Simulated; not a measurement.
Formation energy of VClO

Level of theory: DFT, PBE with spin–orbit coupling, two-component spinors; plane waves to 420 eV with PAW datasets, 8×8×4 k-mesh, Gaussian smearing of 0.05 eV; PAW files: the program's generated set soft_2.

The chain of runs began from a cell as deposited in COD, expanded in volume. The relaxation kept the space group but changed the cell's proportions, one axis by 8 % at equal volume, so the results may not describe the measured structure. The database's entry of this formula in the relaxed cell's space group, Pmmn, has axes of 3.300 × 3.780 × 7.910 Å and 16.45 Å³/atom (1975), the relaxed one 3.336 × 3.816 × 8.973 Å and 19.03.

The structure is orthorhombic, space group Pmmn (No. 59). Conventional cell: a = 3.336 Å, b = 3.816 Å, c = 8.973 Å, α = 90.00°, β = 90.00°, γ = 90.00°. V (site symmetry mm2) is surrounded by 4 O at 1.96 to 2.11 Å. Around Cl (site symmetry mm2) lie 2 V at 2.37 Å. Around O (site symmetry mm2) lie 4 V at 1.96 to 2.11 Å. (Shells end 15 % past the nearest neighbour.)

The elements were computed in their standard states (gases as isolated molecules) with the same datasets, cutoff and functional. The compound's run is ferromagnetic, with site spin moments V 1.70; O 0.29 μB. Total energies depend on the potentials used, so only differences within one code and one set of settings carry meaning.

Energy of the relaxed cell (6 atoms, smearing extrapolated to zero): -9124.724 eV. Elements, in eV/atom: V -2912.504, Cl -1079.454, O -564.970.

Question: What is the formation energy?

Answer: [-9124.724 − (2 × -2912.504 + 2 × -1079.454 + 2 × -564.970)] / 6 = -1.81 eV/atom, or -175 kJ per mole of atoms.

The value is for 0 K, without zero-point energy and without any correction for the binding of gas molecules. Uncorrected semilocal values for oxides, chalcogenides and halides often miss by tenths of an eV an atom. A negative value shows stability against the elements alone, not against other compounds or structures.

Site moments are of spin, integrated over Gaussian weights of 0.5 Å, which gives about a tenth less on f atoms than spheres do. The structure is built of weakly bound layers, and this functional has no dispersion term, so their spacing and all that hangs on it (volume, the soft elastic constants, low modes, dielectric constants) are poorly given. No antiparallel order was tried.

The run behind this (6 atoms in its input, 3 SCF iterations) took 4.4 min (wall time) on 4 threads of Arm Neoverse V2, with a peak memory of 2.6 GiB. Command: `dft run input.yaml --threads 4 --pin off --max-ram 7168MiB --backend cpu --events-out ev --progress --plain --runs-dir out`. The host was shared, and the program was a development build.
